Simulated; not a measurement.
# TiSi (Cmmm), stationary points along a deformation path

All numbers below come from an electronic-structure code, DFT PBE, scalar-relativistic, plane waves, PAW. The runs took a 420 eV cutoff, a Γ-centred 24×24×18 mesh and Gaussian smearing (0.15 eV). No spin polarisation. Energies are free energies at this smearing, counted from the undisturbed cell; pressure is positive in compression.

Reference structure (relaxed at this level; it needn't be the usual structure):

```yaml
crystal:
  lattice:
    - [1.81923, -2.10241, 0.00000]
    - [1.81923, 2.10241, 0.00000]
    - [0.00000, 0.00000, 3.81847]
  atoms:
    - { symbol: Ti, position: [0.50000, 0.50000, 0.00000] }
    - { symbol: Si, position: [0.00000, 0.00000, 0.50000] }
```

At fixed volume and fractional coordinates, lengths along (0.000, 0.000, 1.000) are scaled against those across it; ρ is that ratio over its starting value. V = 14.605 Å³/atom. Δσ is the stress along the axis less the mean stress across it (compression positive).

```
    ρ  ΔE (meV/atom)  Δσ (GPa) space group
0.800          123.3     12.79         Cmmm
0.850           75.8     12.59         Cmmm
0.920           22.5      8.57         Cmmm
0.960            5.5      4.48         Cmmm
1.000            0.0     -0.16         Cmmm
1.050            9.3     -6.15         Cmmm
1.100           34.5    -11.71         Cmmm
1.200          130.3    -25.07         Cmmm
1.300          284.2    -38.18         Cmmm
```

Question: How does the stress give the slope of the energy, and where is the energy stationary?

Answer: Along the path d ln(length) is 2/3 d ln ρ on the axis and −1/3 d ln ρ across it, so dE/d ln ρ = −(2/3) V Δσ: the energy falls with ρ where Δσ is positive. Δσ vanishes or changes sign between ρ = 0.960 and 1.000, a minimum (near 1.00 by linear interpolation). Pairs of stationary points between two samples would go unseen, and could change a minimum read from distant neighbours into a maximum.

Question: Integrate that slope from ρ = 1 to 0.850 by the trapezoid rule.

Answer: With V/N in Å³ and 1 eV/Å³ = 160.2 GPa the slopes at ρ = 1.000, 0.960, 0.920, 0.850 are 10, -272, -521, -765 meV/atom per unit of ln ρ. The steps add 5.4 + 16.9 + 50.9 = 73.1 meV/atom, against 75.8 from the energies; the trapezoid rule misses the curvature of the slope within each step.

In a metal these slopes depend on the k mesh and the smearing.

Cost: 9 of the runs behind this (PBE single point; inputs of 2 atoms) took 22 to 31 s of wall time each (median 24 s), on one thread (processor not recorded). The program was a development build.
